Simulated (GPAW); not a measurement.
Runs of GPAW 26.7.0 on PbO (Litharge). It takes space group P4/nmm (No. 129, tetragonal). The conventional cell has a = 3.990 Å, b = 3.990 Å, c = 5.010 Å, α = 90.00°, β = 90.00°, γ = 90.00°. Around Pb (site symmetry 4mm) lie 4 O at 2.33 Å. O (site symmetry -4m2) is surrounded by 4 Pb at 2.33 Å. 

| task | level | potentials or basis | cell | k mesh | cutoff (eV) | smearing | response ecut | maxiter | response k mesh | response bands | kernels | gap on the mesh (eV) | pressure (GPa) | largest force (eV/Å) |
| --- | --- | --- | --- | --- | --- | --- | --- | --- | --- | --- | --- | --- | --- | --- |
| dielectric tensor | PBE | GPAW PAW data sets (gpaw-data 1.2.1), pw | P4/nmm, 19.94 Å³/atom | 5 × 5 × 4 | 650 | fermi-dirac 0.001 eV | 80 eV | 150 | 6 × 6 × 5 | 60 | ["RPA"] | 1.59 | - | - |
| dielectric tensor | PBE | GPAW PAW data sets (gpaw-data 1.2.1), pw | P4/nmm, 18.74 Å³/atom | 5 × 5 × 4 | 650 | fermi-dirac 0.001 eV | 80 eV | 150 | 6 × 6 × 5 | 60 | ["RPA"] | 1.49 | - | - |
| single point | PBE | GPAW PAW data sets (gpaw-data 1.2.1), pw | P4/nmm, 19.94 Å³/atom | 5 × 5 × 4 | 650 | fermi-dirac 0.05 eV | - | 120 | - | - | - | 1.59 | (c) | 0.08 |
| single point | LDA | the program's PAW data sets (release 1.2.1) made for this functional, pw | P4/nmm, 19.94 Å³/atom | 6 × 6 × 5 | 600 | fermi-dirac 0.05 eV | - | 120 | - | - | - | (b) | (a) | 0.67 |
| dielectric tensor | PBE | GPAW PAW data sets (gpaw-data 1.2.1), pw | P4/nmm, 19.94 Å³/atom | 6 × 6 × 5 | 550 | fermi-dirac 0.001 eV | 80 eV | 150 | 6 × 6 × 5 | 60 | ["LR0.3"] | 1.12 | - | - |
| single point | PBE | GPAW PAW data sets (gpaw-data 1.2.1), pw | P4/nmm, 19.94 Å³/atom | 6 × 6 × 5 | 600 | fermi-dirac 0.05 eV | - | 120 | - | - | - | 1.13 | 0.0 | 0.08 |
| dielectric tensor | PBE | GPAW PAW data sets (gpaw-data 1.2.1), pw | P4/nmm, 19.14 Å³/atom | 5 × 5 × 4 | 650 | fermi-dirac 0.001 eV | 80 eV | 150 | 6 × 6 × 5 | 60 | ["RPA"] | 1.53 | - | - |
| dielectric tensor | PBE | GPAW PAW data sets (gpaw-data 1.2.1), pw | P4/nmm, 19.94 Å³/atom | 6 × 6 × 5 | 550 | fermi-dirac 0.001 eV | 80 eV | 150 | 6 × 6 × 5 | 60 | ["LR0.2"] | 1.12 | - | - |

Alike in all rows: no spin polarisation.

Fill in the values left out.

(a) -6.6; (b) 1.10; (c) 1.2.

Caveats: spin-orbit coupling is left out, which as a rule narrows the gap of such compounds by several tenths of an eV; an odd mesh through Γ misses points on the zone boundary, where band edges often lie; the long-wavelength limit can be off by a per cent or two (some runs); the cutoff is short for stress and forces, so pressures can be off by a GPa or more (some runs).

A k mesh can miss the band edges, and the runs leave out spin-orbit coupling on Pb.

Run times: 8 timed runs behind this (inputs of 4 atoms) needed 51 s to 5.8 min of wall time each (median 5.2 min), on one thread of Arm Neoverse V2 or Intel Xeon at 2.5 GHz (Skylake/Cascade Lake). For example: PBE single point (2 runs), 51 to 85 s each; LDA single point, 97 s. The times give a sense of scale, and aren't a controlled comparison. The hosts were shared, so the times are rough.
